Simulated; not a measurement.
**ZrS: frozen-core PAW against all-electron methods**

```
CELL_PARAMETERS angstrom
0.00000 2.62500 2.62500
2.62500 0.00000 2.62500
2.62500 2.62500 0.00000
ATOMIC_POSITIONS crystal
Zr 0.00000 0.00000 0.00000
S 0.50000 0.50000 0.50000
```

Atoms are numbered in the order listed.

The cell is COD entry 9008781, as deposited and not checked against the literature; nothing was relaxed. It differs from other determinations.

Methods: DFT, PBE, PAW with the program's default frozen-core files, scalar-relativistic; DFT, PBE, all-electron PAW with datasets made for the crystal, scalar-relativistic; DFT, PBE, all-electron LAPW, scalar-relativistic.

For PAW: a Γ-centred 9×9×9 k mesh, Fermi–Dirac smearing of 0.03 eV, cutoff 420 eV, no spin polarisation. The crystal-made all-electron datasets (AE datasets) take a cutoff of 240 eV at this cell. LAPW targets a basis error of 0.5 meV/atom. The runs share mesh, smearing and spin set-up. Plane-wave (PAW) pressures include the program's estimate of the Pulay term.

Stress and pressure are positive in compression.

Levels count from the Fermi level.

```
                      quantity     PAW  AE datasets    LAPW
                pressure (GPa)   -1.69        -1.65   -1.66
highest filled level at W (eV)  -5.879       -5.880  -5.880
  lowest empty level at W (eV)   0.071        0.071   0.071
highest filled level at U (eV)  -1.416       -1.416  -1.416
  lowest empty level at U (eV)   1.802        1.802   1.802
```

Timing: 3 timed runs behind this (inputs of 2 atoms) took 7.5 to 11 s of wall time each, on one thread (processor not recorded). The program was a development build.
